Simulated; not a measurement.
Crystal: MnAu4.

```xyz
5
Lattice="-3.2653 3.2653 2.0011 3.2653 -3.2653 2.0011 3.2653 3.2653 -2.0011" Properties=species:S:1:pos:R:3 pbc="T T T"
Au    1.3362    3.9284    0.0000
Au    0.6631    1.9290    2.0011
Au    2.6021    1.3362    0.0000
Au    1.9290   -0.6631    2.0011
Mn    0.0000    0.0000    0.0000
```

The cell is a database's computed one.

Base run:

- Program: an electronic-structure code
- Functional: BLYP
- Potentials or basis: built-in PAW
- Cutoff: 420 eV (not typed: the program's choice for these potentials)
- k mesh: 8 × 8 × 8
- Occupations: fermi-dirac, width 0.05 eV
- Spin: collinear spin, ferromagnetic start
- Starting moments: [0.0, 0.0, 0.0, 0.0, 4.0] μB

Its results: band gap on the k mesh none (metal or under the smearing width); pressure 11.3 GPa; net moment 4.08 μB per cell; site moments Au +0.03; Mn +3.95 μB; largest force 0.100 eV/Å.

The run is repeated on the same cell with these changes: functional from BLYP to PBEsol. What comes out?

Band gap on the k mesh none (metal or under the smearing width); pressure -5.9 GPa; net moment 4.15 μB per cell; site moments Au +0.03; Mn +4.01 μB; largest force 0.022 eV/Å.

PBEsol binds more tightly than BLYP, so the same cell stands under less pressure.

Caveats: spin-orbit coupling is left out, which moves the levels of the heavy elements; the PAW data sets come from PBE, with cores solved anew for the run's functional, which leaves a small shift of forces and pressure.

Wall times with 5 atoms in the input: PBEsol band structure, 15 s on 2 threads of AMD EPYC 9R45 (Zen 5); BLYP band structure, 33 s on 2 threads of Intel Xeon 6975P-C (Granite Rapids). Launch command: `dft run input.yaml --threads 2 --pin off --max-ram 5632MiB --backend cpu --events-out ev --progress --plain --runs-dir out`. Each time covers all that its run computed. The hosts were shared, and the program was a development build.
